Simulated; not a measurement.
Crystal: CuPt.

```
CELL_PARAMETERS angstrom
1.36230 0.78652 4.24445
-1.36230 0.78652 4.24445
0.00000 -1.57305 4.24445
ATOMIC_POSITIONS crystal
Pt 0.50000 0.50000 0.50000
Cu 0.00000 0.00000 0.00000
```

The cell comes from a database or a generator and needn't be the stable form of this composition.

* Program: an electronic-structure code
* Task: relaxation of cell and atoms
* Functional: PBEsol
* Dispersion: D3(BJ)
* Potentials or basis: built-in PAW
* Cutoff: 420 eV (not typed: the program's choice for these potentials)
* k mesh: 11 × 11 × 11
* Occupations: fermi-dirac, width 0.05 eV
* Spin: no spin polarisation

At the start: volume 13.64 Å³/atom.

Question: Where does the relaxation end?

Answer: It ends after 6 steps and the volume is 12.97 Å³/atom (-4.9 %); space group R-3m (No. 166, to 0.05 Å).

Step by step:
| step | energy change (eV) | largest force (eV/Å) | volume (Å³) |
| --- | --- | --- | --- |
| 1 | 0.0000 | 0.0000 | 27.29 |
| 2 | -0.0357 | 0.0000 | 25.31 |
| 3 | -0.0505 | 0.0000 | 26.02 |
| 4 | -0.0508 | 0.0000 | 25.96 |
| 5 | -0.0508 | 0.0000 | 25.94 |
| 6 | -0.0499 | 0.0000 | 25.94 |

Final structure:
```cif
data_structure
_symmetry_space_group_name_H-M 'P 1'
_symmetry_Int_Tables_number 1
_cell_length_a 4.4477
_cell_length_b 4.4477
_cell_length_c 4.4477
_cell_angle_alpha 35.069
_cell_angle_beta 35.069
_cell_angle_gamma 35.069
_cell_volume 25.94
loop_
_atom_site_label
_atom_site_type_symbol
_atom_site_fract_x
_atom_site_fract_y
_atom_site_fract_z
_atom_site_occupancy
Pt1 Pt 0.50000 0.50000 0.50000 1
Cu1 Cu 0.00000 0.00000 0.00000 1
```

Caveat: the plane-wave basis is chosen anew once the cell has moved, so the energies of steps on either side of that aren't comparable; pairwise dispersion overbinds metals, which lowers pressure and volume; the PAW data sets come from PBE, with cores solved anew for the run's functional, which leaves a small shift of forces and pressure.

The PBEsol+D3(BJ) cell relaxation behind this (2 atoms in its input) took 77 s of wall time on 2 threads of Intel Xeon at 2.5 GHz (Skylake/Cascade Lake), with a peak memory of 0.42 GiB. The command was `dft run input.yaml --threads 2 --pin off --max-ram 5632MiB --backend cpu --events-out ev --progress --plain --runs-dir out`. The host was shared, and the program was a development build.
